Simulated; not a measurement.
# ThAs: one input, then a changed one

The cell is COD entry 9008741, as deposited and not checked against the literature; nothing was relaxed.

First run: DFT, PBEsol, PAW with the program's default frozen-core files, scalar-relativistic.

```yaml
crystal:
  lattice:
    - [0.0, 2.986, 2.986]
    - [2.986, 0.0, 2.986]
    - [2.986, 2.986, 0.0]
  atoms:
    - { symbol: Th, position: [0.0, 0.0, 0.0] }
    - { symbol: As, position: [0.5, 0.5, 0.5] }
kpoints:
  mp_grid: { grid: [11, 11, 11] }
  band_path:
    path:
      - [0.0, 0.0, 0.0]
      - [0.5, 0.0, 0.5]
      - [0.625, 0.25, 0.625]
      - [0.375, 0.375, 0.75]
      - [0.0, 0.0, 0.0]
      - [0.5, 0.5, 0.5]
      - [0.5, 0.25, 0.75]
      - [0.5, 0.0, 0.5]
    npoints: 5
scf:
  occupations: { method: fermi_dirac, width: 0.08 }
hamiltonian:
  xc: pbesol
  pseudopotentials: { kind: paw }
output:
  forces: true
  stress: true
  eigenvalues: true
  efg: { contact_densities: true }
```

Result: converged; pressure -1.41 GPa; 6 SCF iterations.

Spin–orbit coupling is left out, though it moves levels of the heavy atoms by tenths of an eV or more.

The input is then changed:

```diff
@@ -8,5 +8,5 @@
     - { symbol: As, position: [0.5, 0.5, 0.5] }
 kpoints:
-  mp_grid: { grid: [11, 11, 11] }
+  mp_grid: { grid: [6, 6, 6] }
   band_path:
     path:
@@ -30,3 +30,7 @@
   eigenvalues: true
   efg: { contact_densities: true }
+  write_density: true
+  write_potential: true
+  elf: true
+  volumetric_format: npy
```

What does the second run give?

It converged; energy at zero smearing -5.0 meV/atom from the first run; pressure -1.39 GPa; 6 SCF iterations.

Time and hardware: of two timed runs behind this (inputs of 2 atoms), the shorter needed 3.4 s of wall time and the longer 4.4 s, on one thread of AMD EPYC 9R14 (Zen 4). Launch command: `dft run input.yaml --threads 1 --pin off --max-ram 2048MiB --backend cpu --events-out ev --progress --plain --runs-dir out`. The hosts were shared, and the program was a development build.
